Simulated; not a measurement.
FeI2:

```
I Fe
1.0
     4.04000    0.00000    0.00000
    -2.02000    3.49874    0.00000
     0.00000    0.00000    6.75000
I Fe
2 1
Direct
  0.66667 0.33333 0.75000
  0.33333 0.66667 0.25000
  0.00000 0.00000 0.00000
```

* Program: an electronic-structure code
* Task: relaxation of cell and atoms
* Functional: r2SCAN
* Potentials or basis: built-in PAW
* Cutoff: 500 eV (not typed: the program's choice for these potentials)
* k mesh: 8 × 8 × 4
* Occupations: fermi-dirac, width 0.05 eV
* Spin: collinear spin, ferromagnetic start
* Starting moments: [0.0, 0.0, 3.0] μB

At the start: volume 31.80 Å³/atom.

Task: Where does the relaxation end?

Result: It ends after 6 steps and the volume is 33.18 Å³/atom (+4.3 %); space group P-3m1 (No. 164, to 0.05 Å); moment 4.00 μB per cell.

Step by step:
```tsv
step	energy change (eV)	largest force (eV/Å)	volume (Å³)
1	0.0000	0.5964	95.41
2	-0.0189	0.5042	98.69
3	-0.0612	0.0259	98.16
4	-0.0630	0.0168	98.38
5	-0.0638	0.0016	99.54
6	-0.0655	0.0014	99.54
```

Final structure:
```yaml
crystal:
  lattice:
    - [4.03707, 0.00000, 0.00000]
    - [-2.01853, 3.49620, 0.00000]
    - [0.00000, 0.00000, 7.05234]
  atoms:
    - { symbol: I, position: [0.66667, 0.33333, 0.77217] }
    - { symbol: I, position: [0.33333, 0.66667, 0.22783] }
    - { symbol: Fe, position: [0.00000, 0.00000, 0.00000] }
```

Caveat: the magnetic or orbital state may not be the lowest; the plane-wave basis is chosen anew once the cell has moved, so the energies of steps on either side of that aren't comparable; the PAW data sets come from PBE, with cores solved anew for the run's functional, which leaves a small shift of forces and pressure.

Timing: the r2SCAN cell relaxation behind this (3 atoms in its input) took 2.4 min (wall time) on 2 threads of Arm Neoverse V1, with a peak memory of 0.76 GiB. Launch command: `dft run input.yaml --threads 2 --pin off --max-ram 5120MiB --backend cpu --events-out ev --progress --plain --runs-dir out`. The host was shared, and the program was a development build.
